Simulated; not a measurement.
Ca3SnO under changes of volume

One of the cells (22.592 Å³/atom); the others are scaled copies at fixed shape and fractional positions:

```
Sn Ca O
1.0
     4.83400    0.00000    0.00000
     0.00000    4.83400    0.00000
     0.00000    0.00000    4.83400
Sn Ca O
1 3 1
Direct
  0.00000 0.00000 0.00000
  0.50000 0.50000 0.00000
  0.50000 0.00000 0.50000
  0.00000 0.50000 0.50000
  0.50000 0.50000 0.50000
```

```yaml
Program: an electronic-structure code
Functional: PBE
Potentials_or_basis: built-in PAW
Cutoff: "420 eV (not typed: the program's choice for these potentials)"
k_mesh: 6 × 6 × 6
Occupations: fermi-dirac, width 0.05 eV
Spin: no spin polarisation
```

| volume (Å³/atom) | energy over the lowest point (meV/atom) | pressure (GPa) |
| --- | --- | --- |
| 21.236 | 18.62 | 4.3 |
| 21.688 | 8.65 | 2.8 |
| 22.140 | 2.57 | 1.5 |
| 22.592 | 0.00 | 0.3 |
| 23.044 | ? | ? |
| 23.495 | 4.02 | -1.7 |
| 23.947 | 10.03 | -2.6 |

Task: What does the run at 23.044 Å³/atom give?

Result: Energy over the lowest point 0.58 meV/atom; pressure -0.7 GPa.

Worked out: A Birch-Murnaghan fit of order 3 (a polynomial in V^(-2/3)) to the other rows has its minimum at 22.73 Å³/atom with B0 = V·E''(V) = 55 GPa and B' = 4.2. It gives 0.59 meV/atom at 23.044 Å³/atom, against the run's 0.58, and -dE/dV = -0.7 GPa, against -0.7.

Energies are extrapolated to zero smearing.

Cost: 7 timed runs behind this (PBE single point; inputs of 5 atoms) needed 1.8 to 2.5 s of wall time each (median 2 s), on 2 threads of Arm Neoverse V2. Launch command: `dft run input.yaml --threads 2 --pin off --max-ram 5120MiB --backend cpu --events-out ev --progress --plain --runs-dir out`. The hosts were shared, so the times are rough. The program was a development build.
